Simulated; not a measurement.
The system is CuO (Tenorite).

```
Cu O
1.0
     2.34465   -1.71340    0.00000
     2.34465    1.71340    0.00000
    -0.86055    0.00000    5.05944
Cu O
2 2
Cartesian
  0.7420 -0.8457 2.5297
  1.1723 0.8457 0.0000
  1.6421 0.2841 3.8133
  2.0724 -0.2841 1.2836
```

Base run:

```yaml
Program: an electronic-structure code
Functional: PBEsol
Potentials_or_basis: all-electron LAPW, scalar-relativistic
Cutoff: 426 eV
Density_cutoff: 1705 eV
Basis_error_allowed: 0.002 eV/atom
k_mesh: 10 × 10 × 5
Occupations: fermi-dirac, width 0.05 eV
Spin: no spin polarisation
Hubbard_terms: Cu d U = 6 eV
```

Its results: pressure 0.4 GPa; largest force 0.807 eV/Å.

**Question.** The run is repeated on the same cell with these changes: functional from PBEsol to LDA; hubbard terms from Cu d U = 6 eV to none. What comes out?

**Answer.** Pressure -9.4 GPa; largest force 0.792 eV/Å.

Several settings changed at once, so the effect can't be laid on one alone.

Caveats: the run has no spin polarisation; U is the effective U less J, on atomic orbitals that reach past the spheres (some runs); U without spin polarisation on a metal has little footing (some runs).

Not every run made on this cell is shown here.

Of two timed runs behind this (inputs of 4 atoms), the shorter took 76 s of wall time and the longer 77 s, on 2 threads of AMD EPYC 7R13 (Zen 3) or Arm Neoverse V2. Among them: LDA band structure, 77 s. The hosts were shared, and the program was a development build.
